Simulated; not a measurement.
Crystal: PtS.

```
Pt S
1.0
     3.49446    0.00000    0.00000
     0.00000    3.49446    0.00000
     0.00000    0.00000    6.11629
Pt S
2 2
Direct
  0.00000 0.50000 0.00000
  0.50000 0.00000 0.50000
  0.00000 0.00000 0.25000
  0.00000 0.00000 0.75000
```

The cell comes from a database or a generator and needn't be the stable form of this composition.

Program: an electronic-structure code. Alike in all runs: task band structure; no spin polarisation; cell as given; k mesh 8 × 8 × 5; cutoff (eV) 281; smearing fermi-dirac 0.05 eV; basis error allowed 0.002 eV/atom.

Order these runs on this cell by their pressure, lowest first.
A. level r2SCAN; potentials or basis all-electron LAPW, scalar-relativistic
B. level PBEsol; potentials or basis all-electron LAPW, non-relativistic
C. level LDA; potentials or basis all-electron LAPW, scalar-relativistic

C (-5.9 GPa), A (0.0 GPa), B (13.4 GPa).

Caveats: relativity is left out, which matters for the heavier elements (some runs).

Not every run made on this cell is shown here.

Timing: 3 timed runs behind this (inputs of 4 atoms) needed 40 to 76 s of wall time each, on 2 threads of Arm Neoverse V2 or Intel Xeon at 2.5 GHz (Skylake/Cascade Lake). The hosts were shared with other jobs. The program was a development build.
